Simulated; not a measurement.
**Ti5Al2C3: ideal shear of a crystal plane**

Level of theory: DFT PBEsol, scalar-relativistic, plane waves, PAW. Settings: plane waves to 420 eV, k-mesh 15×15×3 (Γ-centred), Gaussian smearing 0.15 eV. No spin polarisation. Energies are free energies at this smearing, counted from the undisturbed cell; pressure is positive in compression.

The undisturbed cell (relaxed at this level; it needn't be the usual structure):

```
CELL_PARAMETERS angstrom
-3.04559 0.00000 0.00000
-1.52279 -2.63756 0.00000
1.52279 0.87919 16.07240
ATOMIC_POSITIONS crystal
Ti 0.50000 0.50000 0.21720
Ti 0.78462 0.78462 0.07107
Ti 0.69021 0.69021 0.78784
Ti 0.30979 0.30979 0.64656
Ti 0.21538 0.21538 0.36333
Al 0.59609 0.59609 0.50546
Al 0.40391 0.40391 0.92894
C 0.85989 0.85989 0.29688
C 0.14011 0.14011 0.13752
C 0.00000 0.00000 0.71720
```

The cut lies on the cell's a–b face, a (0 0 1) plane (indices in the standard cell, whose axes needn't be the Cartesian ones shown) of area 8.03 Å², between layers 2.28 Å apart. Vector c is tilted by f times 1·a + 1·b (length 5.275 Å) with the atoms' Cartesian places fixed: one unrelaxed fault a cell. The traction is dγ/du, the slope of γ against the slip u in Å.

| f | γ (mJ/m²) | traction (GPa) |
| --- | --- | --- |
| 0.0000 | 0 | 0.0 |
| 0.0833 | 222 | 8.4 |
| 0.1667 | 582 | 6.3 |
| 0.2500 | 702 | -0.5 |
| 0.3333 | 638 | 0.0 |
| 0.4167 | 878 | 12.1 |
| 0.5000 | 1716 | 24.9 |
| 0.5833 | 2849 | 23.1 |
| 0.6667 | 3427 | 0.0 |
| 0.8333 | 1392 | -30.2 |

Q: Read off the first barrier and the stress needed to climb it, and compare with Frenkel's sinusoid.

A: The traction changes sign between f = 0.167 and 0.250, so by linear interpolation the first maximum lies at f = 0.244, a slip of 1.29 Å, with γ ≈ 703 mJ/m², which stands in for the unstable fault energy γ_us, and the steepest sampled slope before it is 8.4 GPa. A sinusoid γ = γ_us sin²(πu/λ) with its maximum there has λ = 2.57 Å and a largest slope πγ_us/λ = 8.6 GPa (1 mJ/m² per Å = 0.01 GPa).

Q: Is there a metastable fault on this line?

A: The samples dip to a local minimum of 638 mJ/m² at f = 0.333. If it survives relaxation and slip across the line, it is a planar fault that lets a dislocation split into partials, more widely the lower its energy (an antiphase boundary, where the slip puts unlike atoms in each other's places).

The cut is rigid; relaxing the faces lowers these energies and usually the stresses.

In a metal these slopes depend on the k mesh and the smearing.

Cost: 10 runs of about 18 core-minutes in all, on Arm Neoverse V2 (shared hosts).